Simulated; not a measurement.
# Response of YN to small distortions

```
CELL_PARAMETERS angstrom
0.00000 2.43850 2.43850
2.43850 0.00000 2.43850
2.43850 2.43850 0.00000
ATOMIC_POSITIONS crystal
Y 0.00000 0.00000 0.00000
N 0.50000 0.50000 0.50000
```

Atom numbers follow the list: Y1, N2.

The geometry is COD entry 9008768, unchecked; take it as a test cell.

Level of theory: DFT, LDA, all-electron LAPW, scalar-relativistic.

Numerical set-up: a Γ-centred 9×9×9 k mesh, Fermi–Dirac smearing of 0.03 eV, basis error target 0.5 meV/atom, no spin polarisation.

The unchanged cell is at -5.91 GPa.

Semilocal functionals give too small gaps.

x, y and z are the Cartesian axes of the cell as listed; fractional coordinates follow a strain, and an engineering shear is twice the off-diagonal strain component.

(1) One change gave: energy change +16 meV/atom; stress change (xx, yy, zz, yz, xz, xy) 0.01, 0.01, 0.01, -4.02, -4.02, -4.02 GPa, compression positive. Which change was it?
A. equal xy, yz and zx engineering shear strains of -1 %
B. equal xy, yz and zx engineering shear strains of +3 %
C. equal xy, yz and zx engineering shear strains of +2 %
D. equal xy, yz and zx engineering shear strains of +1 %
E. equal xy, yz and zx engineering shear strains of -3 %
F. equal xy, yz and zx engineering shear strains of -2 %

## Answers

(1) B. For equal xy, yz and zx engineering shear strains of -3 %: energy change +15 meV/atom; stress change (xx, yy, zz, yz, xz, xy) 0.01, 0.01, 0.01, 3.56, 3.56, 3.56 GPa, compression positive. For equal xy, yz and zx engineering shear strains of -1 %: energy change +2 meV/atom; stress change (xx, yy, zz, yz, xz, xy) 0.00, 0.00, 0.00, 1.24, 1.24, 1.24 GPa, compression positive. For equal xy, yz and zx engineering shear strains of +2 %: energy change +7 meV/atom; stress change (xx, yy, zz, yz, xz, xy) 0.01, 0.01, 0.01, -2.64, -2.64, -2.64 GPa, compression positive. For equal xy, yz and zx engineering shear strains of -2 %: energy change +7 meV/atom; stress change (xx, yy, zz, yz, xz, xy) 0.00, 0.00, 0.00, 2.43, 2.43, 2.43 GPa, compression positive. For equal xy, yz and zx engineering shear strains of +1 %: energy change +2 meV/atom; stress change (xx, yy, zz, yz, xz, xy) 0.00, 0.00, 0.00, -1.29, -1.29, -1.29 GPa, compression positive.

Time and hardware: 7 timed runs behind this (inputs of 2 atoms) needed 6.3 to 33 s of wall time each (median 30 s), on one thread of Arm Neoverse N1 or Intel Xeon 6975P-C (Granite Rapids). Launch command: `dft run input.yaml --threads 1 --pin off --max-ram 3072MiB --backend cpu --events-out ev --progress --plain --runs-dir out`. The hosts were shared, and the program was a development build.
